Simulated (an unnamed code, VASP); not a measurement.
**InGaAs2 in VASP and in the unnamed code**

INCAR

```
SYSTEM = InGaAs2
ALGO = Normal ; EDIFF = 1E-7
ENCUT = 520 ; GGA = PE
ISIF = 2 ; ISMEAR = -1
LASPH = .True. ; LCHARG = .False.
LREAL = .False. ; LWAVE = .False.
NBANDS = 26 ; NELM = 80
PREC = Accurate ; SIGMA = 0.05
```

File KPOINTS:

```
k-points
0
Gamma
  6 6 5
  0 0 0
```

File POSCAR:

```
InGaAs2
1.0
    4.2805996983      0.0000000000      0.0000000000
    0.0000000000      4.2805996983      0.0000000000
    0.0000000000      0.0000000000      6.0406063132
In As Ga
1 2 1
Direct
    0.0000000000      0.0000000000      0.5000000000
    0.0000000000      0.5000000000      0.2315250000
    0.5000000000      0.0000000000      0.7684750000
    0.5000000000      0.5000000000      0.0000000000
```

The input input.yaml:

```yaml
crystal:
  lattice:
    - [4.2805996983, 0.0, 0.0]
    - [0.0, 4.2805996983, 0.0]
    - [0.0, 0.0, 6.0406063132]
  atoms:
    - { symbol: In, position: [0.0, 0.0, 0.5] }
    - { symbol: As, position: [0.0, 0.5, 0.231525] }
    - { symbol: As, position: [0.5, 0.0, 0.768475] }
    - { symbol: Ga, position: [0.5, 0.5, 0.0] }
hamiltonian:
  xc: pbe
  pseudopotentials: { kind: paw }
kpoints:
  mp_grid: { grid: [6, 6, 5] }
scf:
  occupations: { method: fermi_dirac, width: 0.05 }
output:
  forces: true
  stress: true
  eigenvalues: true
  write_density: true
  write_potential: true
  elf: true
  volumetric_format: npy
```

Change from the starting cell: volume scaled by 1.04.

Alike in both runs: task single point; functional PBE; k mesh 6 × 6 × 5; occupations fermi-dirac, width 0.05 eV; no spin polarisation.

```csv
,VASP,unnamed code
version,VASP 6.6.1,unnamed code
potentials or method,"VASP PAW PBE potentials, release 64 (In_d, As, Ga_d)",unnamed-code PAW
plane-wave cutoff (eV),520,420
valence electrons in the cell,36,56
```

|  | VASP | unnamed code | unnamed code less VASP |
| --- | --- | --- | --- |
| gap on the k mesh at the Fermi level (eV) | none | none | - |
| pressure (GPa) | -1.9 | -1.9 | -0.08 |
| largest component of the traceless stress (GPa) | 0.16 | 0.17 | +0.003 |
| rms of the force components (eV/Å) | 0.006 | 0.009 | +0.0026 |

Atom by atom the forces differ by 0.003 eV/Å (rms over components). A gap of «none» marks a metal or a gap that the smearing closes. The two sets of potentials don't hold the same shells in valence.

How long it took:

|  | VASP | unnamed code |
| --- | --- | --- |
| wall time | not given | 3.2 s |
| run on | 1 core | 2 threads |
| processor | Intel Xeon 6975P-C (Granite Rapids) | Intel Xeon Platinum 8581C (Emerald Rapids) |
| launch command | `mpirun -np 1 vasp_std > vasp.out` | `dft run input.yaml --threads 2 --pin off --max-ram 5120MiB --backend cpu --events-out ev --progress --plain --runs-dir out` |

Each run was timed once on a host shared with other jobs, which can slow it. A time includes anything else that the run computed. The unnamed code was a development build. These times show the scale of the cost.
